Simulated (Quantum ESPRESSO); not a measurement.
SiC (Moissanite 3C): phonons at points of the zone under several settings

```
Si C
1.0
     0.00000    2.17900    2.17900
     2.17900    0.00000    2.17900
     2.17900    2.17900    0.00000
Si C
1 1
Direct
  0.00000 0.00000 0.00000
  0.75000 0.75000 0.75000
```

All runs used Quantum ESPRESSO 7.5; potentials GBRV 1.5 LDA; k mesh 6 × 6 × 6, shifted; relaxed cell; no spin polarisation; cutoff 612 eV; occupations smeared at first, fixed for the response.

```csv
level,point,frequencies (cm⁻¹)
LDA,"Γ (0.000, 0.000, 0.000)",?
LDA,"L (0.500, 0.500, 0.500)",260 260 616 773 773 840
LDA,"K (0.375, 0.375, 0.750)",350 451 569 760 764 855
LDA,"W (0.500, 0.250, 0.750)",402 463 538 744 779 859
LDA,"X (0.500, 0.000, 0.500)",365 365 635 768 768 830
```

Question: What stands in the row left open?

Answer: Frequencies 0 0 0 798 798 798 cm⁻¹.

Time and hardware: 5 timed runs behind this (LDA phonon) took 73 s to 8.2 min of wall time each (median 2 min), on one thread of Intel Xeon Platinum 8375C (Ice Lake). The hosts were shared with other jobs, which can slow a run.
